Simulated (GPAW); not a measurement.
A run of GPAW 26.7.0 is set up as follows.

run.py

```python
from ase import Atoms
from ase.eos import EquationOfState
from ase.io import Trajectory
from ase.units import GPa
from gpaw import GPAW, PW

atoms = Atoms(['Te', 'Se', 'Ti'],
              cell=[[3.6851279116, 0.0, 0.0],
                    [-1.8425639558, 3.1914143876, 0.0],
                    [0.0, 0.0, 6.6347506049]],
              scaled_positions=[[0.6666666667, 0.3333333333, 0.25166794],
                                [0.3333333333, 0.6666666667, 0.76961768],
                                [0.0, 0.0, 0.97871539]],
              pbc=True)

traj = Trajectory('eos.traj', 'w')
volumes, energies = [], []
for x in [0.94, 0.96, 0.98, 1.0, 1.02, 1.04, 1.06]:
    a = atoms.copy()
    a.set_cell(atoms.cell * x**(1 / 3), scale_atoms=True)
    calc = GPAW(mode=PW(600),
                xc='PBE',
                kpts={'size': (8, 8, 4), 'gamma': True},
                occupations={'name': 'fermi-dirac', 'width': 0.05},
                nbands=24,
                convergence={'density': 1e-05, 'energy': 1e-05},
                maxiter=150,
                txt=f'eos-{x:.2f}.txt')
    a.calc = calc
    energies.append(a.get_potential_energy(force_consistent=True))
    volumes.append(a.get_volume())
    p = -a.get_stress()[:3].mean() / GPa
    calc.write(f'eos-{x:.2f}.gpw')
    traj.write(a)
    print(f'{x:.2f} {volumes[-1]:10.4f} A^3 {energies[-1]:14.6f} eV {p:9.3f} GPa', flush=True)

v0, e0, B = EquationOfState(volumes, energies, eos='birchmurnaghan').fit()
print(f'V0 = {v0:.4f} A^3, E0 = {e0:.6f} eV, B0 = {B / GPa:.2f} GPa')
```

Potentials or basis: GPAW PAW data sets (gpaw-data 1.2.1), pw.

The run is started by

```console
$ OMP_NUM_THREADS=1 python run.py
```

Task: Estimate the equilibrium volume.

Result: 26.18 Å³/atom.

Task: Predict the pressure derivative of the bulk modulus.

Result: 4.1.

Task: Predict the bulk modulus at fixed shape and positions.

Result: 65 GPa.

Energy against volume, from the lowest point:
```tsv
volume (Å³/atom)	energy (meV/atom)
24.449	26.09
24.970	12.22
25.490	3.67
26.010	0.00
26.530	0.67
27.050	5.30
27.571	13.51
```

Caveat: the cell was scaled at fixed shape and fractional positions, which overstates the stiffness of a crystal with free parameters, most of all of layers and chains; this functional lacks dispersion, which binds the layers, so the pressure and a relaxed spacing across them are unreliable. Spin-orbit coupling is left out, which matters for the levels of Te.

Cost: the PBE equation of state behind this (3 atoms in its input) took 4.4 min of wall time on one thread of Arm Neoverse V2. The host was shared with other jobs, which can slow a run.
